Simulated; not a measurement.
**Energy landscape near a ScPt₃ structure**

These are results of DFT PBE, scalar-relativistic, plane waves, PAW, not measurements.

Settings: cutoff 420 eV, Γ-centred mesh 10×10×10 on the computed 4-atom cell, Gaussian smearing of 0.10 eV; no spin polarisation.

Reference cell:

```yaml
crystal:
  lattice:
    - [3.95400, 0.00000, 0.00000]
    - [0.00000, 3.95400, 0.00000]
    - [0.00000, 0.00000, 3.95400]
  atoms:
    - { symbol: Sc, position: [0.00000, 0.00000, 0.00000] }
    - { symbol: Pt, position: [0.00000, 0.50000, 0.50000] }
    - { symbol: Pt, position: [0.50000, 0.00000, 0.50000] }
    - { symbol: Pt, position: [0.50000, 0.50000, 0.00000] }
```

Each variant moves atoms of this cell by the vectors given, if any (Å), and then applies a symmetric strain (tensor components, Cartesian axes). The reference cell isn't relaxed at this level. Energies are per atom at zero smearing, counted from the lowest variant. Pressure is positive in compression.

1. strain (xx yy zz yz xz xy, %) -1.40 -1.40 -1.40 0.00 0.00 0.00
2. strain (xx yy zz yz xz xy, %) -3.81 -3.81 -3.81 0.00 0.00 0.00
3. strain (xx yy zz yz xz xy, %) 0.83 0.83 0.83 0.00 0.00 0.00

| variant | ΔE (meV/atom) | P (GPa) | largest force (eV/Å) | gap on mesh (eV) | space group |
| --- | --- | --- | --- | --- | --- |
| 1 | 68.9 | 19.83 | 0.00 | 0 | Pm-3m |
| 2 | 280.1 | 45.84 | 0.00 | 0 | Pm-3m |
| 3 | ? | ? | ? | ? | ? |

Q: Give the withheld rows.

A:
```csv
variant,ΔE (meV/atom),P (GPa),largest force (eV/Å),gap on mesh (eV),space group
3,0.0,2.80,0.00,0,Pm-3m
```

Spin-orbit coupling is left out, which matters for the bands of heavy elements.

Run times: 3 timed runs behind this (PBE single point; inputs of 4 atoms) needed 6.7 to 8.1 s of wall time each, on one thread (processor not recorded). The program was a development build.
